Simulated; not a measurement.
**What is wrong with this input? (Zn3CdS4)**

Intended: Zn3CdS4, PBE, plane waves and PAW. The input:

```yaml
crystal:
  lattice:
    - [5.51101202, 0.0, 0.0]
    - [0.0, 5.51101202, 0.0]
    - [0.0, 0.0, 5.51101202]
  atoms:
    - { symbol: Zn, position: [0.0, 0.5, 0.5] }
    - { symbol: Zn, position: [0.5, 0.0, 0.5] }
    - { symbol: Zn, position: [0.5, 0.5, 0.0] }
    - { symbol: Cd, position: [0.0, 0.0, 0.0] }
    - { symbol: S, position: [0.26268019, 0.26268019, 0.26268019] }
    - { symbol: S, position: [0.73731981, 0.73731981, 0.26268019] }
    - { symbol: S, position: [0.26268019, 0.73731981, 0.73731981] }
    - { symbol: S, position: [0.73731981, 0.26268019, 0.73731981] }
basis:
  ecutwfc: 420
kpoints:
  mp_grid: { grid: [6, 6, 6] }
hamiltonian:
  xc: pbe
scf:
  occupations: { method: fermi_dirac, width: 0.89 }
output:
  forces: true
  stress: true
  eigenvalues: true
```

Command:

```bash
dft run input.yaml --threads 2 --pin off --max-ram 4096MiB --backend cpu --events-out ev --progress --plain --runs-dir out
```

The program printed (HF is the Harris–Foulkes energy, dr2 the density residual in eV):

```text
band count auto-derived: 71 (N_el = 80.0; filled up to band 40; 48 by the electrons, moments and atoms)
Pseudopotential: Zn, paw, valence charge 12, recommended cutoff 420 eV (normal)
Pseudopotential: Cd, paw, valence charge 20, recommended cutoff 420 eV (normal)
Pseudopotential: S, paw, valence charge 6, recommended cutoff 420 eV (normal)
Crystal: 8 atoms, lattice volume = 167.376 Å³
Basis set: ecut = 420 eV, 3239 PW (Γ), exchange–correlation on 80×80×80 points (8 copies of the dense FFT grid, shifted against one another)
Bands: 71, of which v1, the nominal top of the filled ones, is band 40 counted from 1 (39 counted from 0)
Symmetry: 24 space group operations
Space group: P-43m (ITA 215), of the structure as read, at distance tolerance 5.5e-5 Å
k-points: 20 of 216 (time reversal used)
Initial density: superposition of atomic densities, corrected by the library's trained network
SCF iter   1: HF=-21826.995513 eV  Δρ=4.49e-3  dr2=4.37e-2
SCF iter   2: HF=-21826.988891 eV  Δρ=2.57e-3  dr2=8.11e-3
SCF iter   3: HF=-21826.987649 eV  Δρ=2.17e-3  dr2=4.41e-3
SCF iter   4: HF=-21826.985660 eV  Δρ=5.17e-4  dr2=3.11e-4
SCF iter   5: HF=-21826.985584 eV  Δρ=8.40e-5  dr2=9.20e-6
SCF iter   6: HF=-21826.985139 eV  Δρ=1.74e-5  dr2=6.84e-7
SCF iter   7: F=-21826.985139 eV  HF=-21826.985139 eV  Δρ=4.86e-6  dr2=4.10e-8
SCF 1 converged in 7 iterations: F = -21826.985139 eV  dr2 = 4.10e-8
SCF converged after 7 iterations
Free energy (F): -21826.985139 eV
E sigma→0 (E₀):  -21824.831610 eV
Entropy (-TS):   -4.307058 eV (-538.382 meV/atom)
Fermi energy:    7.734374 eV
--- Forces (eV/Å), atoms counted from 1 ---
  atom   1  Zn    -0.00000000     0.00000000     0.00000000
  atom   2  Zn    -0.00000000     0.00000000    -0.00000000
  atom   3  Zn     0.00000000    -0.00000000     0.00000000
  atom   4  Cd    -0.00000000    -0.00000000     0.00000000
  atom   5  S      0.05987834     0.05987834     0.05987834
  atom   6  S     -0.05987834    -0.05987834     0.05987834
  atom   7  S      0.05987834    -0.05987834    -0.05987834
  atom   8  S     -0.05987834     0.05987834    -0.05987834
--- Stress (GPa, compression-positive) ---
        3.960286       0.000000       0.000000
       -0.000000       3.960286      -0.000000
        0.000000      -0.000000       3.960286
  P = ⅓ Tr σ = 3.9603 GPa (39.603 kbar)
```

Question: The run finished without an error. What is wrong all the same?

Answer: The fault is a smearing wider than the gap allows. The width is not small against the gap, so it moves electrons across it. The cure is a narrow smearing or fixed occupations.

The change to the input:

```diff
 scf:
-  occupations: { method: fermi_dirac, width: 0.89 }
+  occupations: { method: gaussian, width: 0.02 }
```

Result of the mended run: a gap on the mesh of 1.78 eV, a largest force of 0.035 eV/Å. The faulty run's energy lay 131 meV per atom higher.

The mended run took 20 s on 2 threads of Arm Neoverse N1 (shared host), peak memory 0.46 GiB.